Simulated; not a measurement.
**HfOs: do energies and stresses tell the same story?**

Method: DFT PBEsol, scalar-relativistic, plane waves, PAW.

Cutoff 420 eV; k points 14×14×14 on the computed 2-atom cell (Γ-centred); Gaussian smearing, width 0.10 eV; no spin polarisation.

Relaxed cell: Pm-3m, a = 3.224 Å, b = 3.224 Å, c = 3.224 Å, α = 90.00°, β = 90.00°, γ = 90.00°, 2 atoms in the primitive cell. Whether it is the stable form of this composition wasn't checked.

Energies at zero smearing and pressures from the stress tensor, at volumes with shape and atoms relaxed:
```json
{"V (Å³/atom)": "15.752", "E − E(first) (meV/atom)": "0.00", "P (GPa)": "16.90"}
{"V (Å³/atom)": "16.255", "E − E(first) (meV/atom)": "-38.40", "P (GPa)": "7.80"}
{"V (Å³/atom)": "16.758", "E − E(first) (meV/atom)": "-50.39", "P (GPa)": "0.01"}
{"V (Å³/atom)": "17.260", "E − E(first) (meV/atom)": "-39.64", "P (GPa)": "-6.67"}
{"V (Å³/atom)": "17.763", "E − E(first) (meV/atom)": "-9.50", "P (GPa)": "-12.37"}
```

Question: Check P = −dE/dV between neighbouring volumes, and get the bulk modulus from the pressures alone.

Answer: With 1 eV/Å³ = 160.2 GPa:
| middle V (Å³/atom) | −ΔE/ΔV (GPa) | mean P (GPa) |
| --- | --- | --- |
| 16.004 | 12.237 | 12.351 |
| 16.506 | 3.821 | 3.906 |
| 17.009 | -3.426 | -3.333 |
| 17.512 | -9.605 | -9.521 |

The two differ by 0.11 GPa at most. The mean of two end pressures misses the average over a step by about ΔV² P″/12, up to 0.12 GPa here; with that taken off 0.01 GPa remains. Around V = 16.758 Å³/atom, the two neighbours give B = −V ΔP/ΔV = 16.758 × 14.48 / 1.005 = 241.3 GPa, against B0 = 240.3 GPa from the Birch–Murnaghan fit of the energies.

Spin–orbit coupling is left out, which can shift energies with elements as heavy as these.

Wall time of the runs with 2 atoms in the input, where recorded: PBEsol single point (5 runs), 5.7 to 30 s each; PBEsol cell relaxation, 36 s. They ran on one thread of Arm Neoverse V1. Launch command of the longest: `dft run input.yaml --threads 1 --pin off --max-ram 3072MiB --backend cpu --events-out ev --progress --plain --runs-dir out`. This isn't a like-for-like benchmark. The hosts were shared with other jobs. The program was a development build.
